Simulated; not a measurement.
Mg3ZnO4 (R-3m) from a database of computed structures at its r2SCAN geometry, run in a PAW code at 3 levels of theory. Calculated for a static, non-magnetic cell.

The r2SCAN input:
```yaml
crystal:
  lattice:
    - [1.4932351787, 0.8621197324, 9.7354106697]
    - [-1.4932351787, 0.8621197324, 9.7354106697]
    - [0.0, -1.7242394647, 9.7354106697]
  atoms:
    - { symbol: Mg, position: [0.7503125153, 0.7503125153, 0.7503125153] }
    - { symbol: Mg, position: [0.5, 0.5, 0.5] }
    - { symbol: Mg, position: [0.2496874847, 0.2496874847, 0.2496874847] }
    - { symbol: Zn, position: [0.0, 0.0, 0.0] }
    - { symbol: O, position: [0.8748201261, 0.8748201261, 0.8748201261] }
    - { symbol: O, position: [0.6236563481, 0.6236563481, 0.6236563481] }
    - { symbol: O, position: [0.3763436519, 0.3763436519, 0.3763436519] }
    - { symbol: O, position: [0.1251798739, 0.1251798739, 0.1251798739] }
kpoints:
  mp_grid: { grid: [10, 10, 10] }
  band_path:
    path:
      - [0.0, 0.0, 0.0]
      - [0.5, 0.5, 0.5]
      - [0.828105336, 0.171894664, 0.5]
      - [0.5, -0.171894664, 0.171894664]
      - [0.5, 0.0, 0.0]
      - [0.335947332, -0.335947332, 0.0]
      - [0.664052668, 0.0, 0.335947332]
      - [0.5, 0.0, 0.5]
    npoints: 1
hamiltonian:
  xc: r2scan
scf:
  occupations: { method: fixed }
  n_extra_bands: 6
output:
  forces: true
  stress: true
  eigenvalues: true
```

Main results, then, where recorded, the levels near the gap in eV from the Fermi energy (columns number the bands from 0), one row a point of the path (Γ, T, H₂, H₀, L, S₀, S₂, F):
```
Crystal: 8 atoms, lattice volume = 75.197 Å³
Symmetry: 12 space group operations
Space group: R-3m (ITA 166)
```
```
Basis set: ecut = 500 eV, 1973 PW (Γ), FFT grids on a1−a3, a2−a3, a3
k-points: 116 of 1000
SCF 1 converged in 7 iterations: F = -11389.726130 eV  dr2 = 9.98e-8
Free energy (F): -11389.726130 eV
Fermi energy:    8.446930 eV
--- Forces (eV/Å), atoms counted from 1 ---
  atom   1  Mg      0.00000      0.00000      0.00004
  atom   2  Mg      0.00000      0.00000      0.00000
  atom   3  Mg      0.00000      0.00000    -0.00004
  atom   4  Zn      0.00000      0.00000      0.00000
  atom   5  O       0.00000      0.00000      0.00002
  atom   6  O       0.00000      0.00000    -0.00002
  atom   7  O       0.00000      0.00000      0.00002
  atom   8  O       0.00000      0.00000    -0.00002
--- Stress (GPa, compression-positive) ---
        0.018274       0.000000       0.000000
        0.000000       0.018274       0.000000
        0.000000       0.000000       0.015748
  P = ⅓ Tr σ = 0.0174 GPa (0.174 kbar)
```
```tsv
band_28	band_29	band_30	band_31	band_32	band_33	band_34	band_35
-0.494	-0.461	-0.461	-0.023	-0.023	4.119	6.976	7.103
-0.684	-0.605	-0.605	0.000	0.000	4.606	6.017	7.677
-2.427	-1.597	-1.500	-0.753	-0.737	8.801	10.373	10.414
-2.427	-1.597	-1.500	-0.753	-0.737	8.801	10.373	10.414
-1.600	-1.547	-1.177	-0.532	-0.311	7.797	8.202	9.274
-2.417	-1.607	-1.495	-0.762	-0.725	8.804	10.382	10.399
-2.417	-1.607	-1.495	-0.762	-0.725	8.804	10.382	10.399
-1.842	-1.500	-1.258	-0.337	-0.298	7.753	7.836	9.880
```

With r2SCAN the valence top lies at T and the conduction bottom at Γ, 4.12 eV higher; the smallest vertical gap, at Γ, is 4.14 eV.

Task: Another run on the same cell gave
```
Basis set: ecut = 420 eV, 1425 PW (Γ), FFT grids on a1−a3, a2−a3, a3
k-points: 32 of 216
SCF 1 stopped early in 2 iterations: F = -11368.919249 eV  dr2 = 8.86e-4
SCF 2 stopped early in 7 iterations: F = -11369.494359 eV  dr2 = 1.24e-6
hybrid outer 1: dexx = +2.405e-2 eV, tail = 1.55e-4 eV
SCF 3 converged in 5 iterations: F = -11369.493513 eV  dr2 = 3.04e-9
hybrid outer 2: dexx = +1.177e-6 eV, tail = 5.72e-8 eV, Δε = 3.77e-3 eV, ΔF = 2.97e-3 eV/Å
Free energy (F): -11369.493513 eV
Fermi energy:    7.513549 eV
--- Forces (eV/Å), atoms counted from 1 ---
  atom   1  Mg      0.00000      0.00000      0.03089
  atom   2  Mg      0.00000      0.00000      0.00000
  atom   3  Mg      0.00000      0.00000    -0.03089
  atom   4  Zn      0.00000      0.00000      0.00000
  atom   5  O       0.00000      0.00000      0.00016
  atom   6  O       0.00000      0.00000    -0.00400
  atom   7  O       0.00000      0.00000      0.00400
  atom   8  O       0.00000      0.00000    -0.00016
--- Stress (GPa, compression-positive) ---
       -0.077867       0.000000       0.000000
        0.000000      -0.077867       0.000000
        0.000000       0.000000      -0.008102
  P = ⅓ Tr σ = -0.0546 GPa (-0.546 kbar)
```
```tsv
band_28	band_29	band_30	band_31	band_32	band_33	band_34	band_35
-0.374	-0.344	-0.344	-0.037	-0.037	5.194	8.066	8.137
-0.571	-0.523	-0.523	0.000	0.000	5.727	7.011	8.707
-2.613	-1.560	-1.459	-0.885	-0.853	10.234	11.496	11.516
-2.613	-1.560	-1.459	-0.885	-0.853	10.234	11.496	11.516
-1.573	-1.503	-1.107	-0.658	-0.385	9.117	9.262	10.290
-2.602	-1.573	-1.453	-0.894	-0.838	10.237	11.485	11.520
-2.602	-1.573	-1.453	-0.894	-0.838	10.237	11.485	11.520
-1.822	-1.454	-1.211	-0.397	-0.364	8.859	9.061	10.932
```
Which level of theory and mesh gave it?

Result: It is HSE06, judged by the exchange loop and the size of the gap (a near hybrid could fit too), on 6×6×6; the blocks that differ from the first input, but for the band path:
```yaml
kpoints:
  mp_grid: { grid: [6, 6, 6] }
hamiltonian:
  xc: hse06
```
With HSE06 the valence top lies at T and the conduction bottom at Γ, 5.19 eV higher; the smallest vertical gap, at Γ, is 5.23 eV. The mean stress, -0.1 GPa, is small, and the program warns that its thresholds are loose for a hybrid's stress.

Task: In the first input these blocks are replaced (the band path and keys that only write files left aside):
```yaml
kpoints:
  mp_grid: { grid: [6, 6, 6] }
hamiltonian:
  xc: pbe0
```
What comes out?

Result:
```
Basis set: ecut = 420 eV, 1425 PW (Γ), FFT grids on a1−a3, a2−a3, a3
k-points: 32 of 216
SCF 1 stopped early in 2 iterations: F = -11368.918120 eV  dr2 = 8.57e-4
SCF 2 stopped early in 7 iterations: F = -11370.413666 eV  dr2 = 2.13e-6
hybrid outer 1: dexx = +3.067e-2 eV, tail = 2.01e-4 eV
SCF 3 converged in 5 iterations: F = -11370.413034 eV  dr2 = 4.80e-9
hybrid outer 2: dexx = +1.663e-6 eV, tail = 8.06e-8 eV, Δε = 4.86e-3 eV, ΔF = 7.38e-3 eV/Å
SCF 4 converged in 2 iterations: F = -11370.413034 eV  dr2 = 1.43e-9
hybrid outer 3: dexx = +1.632e-9 eV, tail = 3.68e-9 eV, Δε = 6.23e-5 eV, ΔF = 1.99e-4 eV/Å
Free energy (F): -11370.413034 eV
Fermi energy:    7.120810 eV
--- Forces (eV/Å), atoms counted from 1 ---
  atom   1  Mg      0.00000      0.00000      0.02957
  atom   2  Mg      0.00000      0.00000      0.00000
  atom   3  Mg      0.00000      0.00000    -0.02957
  atom   4  Zn      0.00000      0.00000      0.00000
  atom   5  O       0.00000      0.00000      0.00060
  atom   6  O       0.00000      0.00000      0.00440
  atom   7  O       0.00000      0.00000    -0.00440
  atom   8  O       0.00000      0.00000    -0.00060
--- Stress (GPa, compression-positive) ---
       -0.039826       0.000000       0.000000
        0.000000      -0.039826       0.000000
        0.000000       0.000000       0.024020
  P = ⅓ Tr σ = -0.0185 GPa (-0.185 kbar)
```
```tsv
band_28	band_29	band_30	band_31	band_32	band_33	band_34	band_35
-0.371	-0.343	-0.343	-0.039	-0.039	5.926	8.828	8.892
-0.573	-0.527	-0.527	0.000	0.000	6.470	7.760	9.461
-2.633	-1.573	-1.470	-0.894	-0.861	11.000	12.264	12.283
-2.633	-1.573	-1.470	-0.894	-0.861	11.000	12.264	12.283
-1.583	-1.515	-1.115	-0.667	-0.389	9.880	10.019	11.051
-2.623	-1.585	-1.464	-0.903	-0.847	11.003	12.252	12.288
-2.623	-1.585	-1.464	-0.903	-0.847	11.003	12.252	12.288
-1.833	-1.464	-1.220	-0.402	-0.368	9.611	9.823	11.698
```
PBE0 gives an indirect gap of 5.93 eV, from T to Γ; the least direct gap is 5.96 eV at Γ. The mean stress, 0.0 GPa, is small, and the program warns that its thresholds are loose for a hybrid's stress.

The hybrids run on coarser meshes, which limits their stresses and small splittings of levels.

Totals of different functionals can't be compared.

Wall-clock times with 8 atoms in the input: PBE band structure, 7.5 s; PBE relaxation, 10 s; r2SCAN single point, 13 s; r2SCAN relaxation, 37 s; HSE06 single point, 2.8 min; PBE0 single point, 2.8 min. They ran on 4 threads of Arm Neoverse V2. Launch command: `dft run input.yaml --threads 4 --pin off --max-ram 6451MiB --backend cpu --events-out ev --progress --plain --runs-dir out`. This isn't a like-for-like benchmark. The hosts were shared, and the program was a development build.
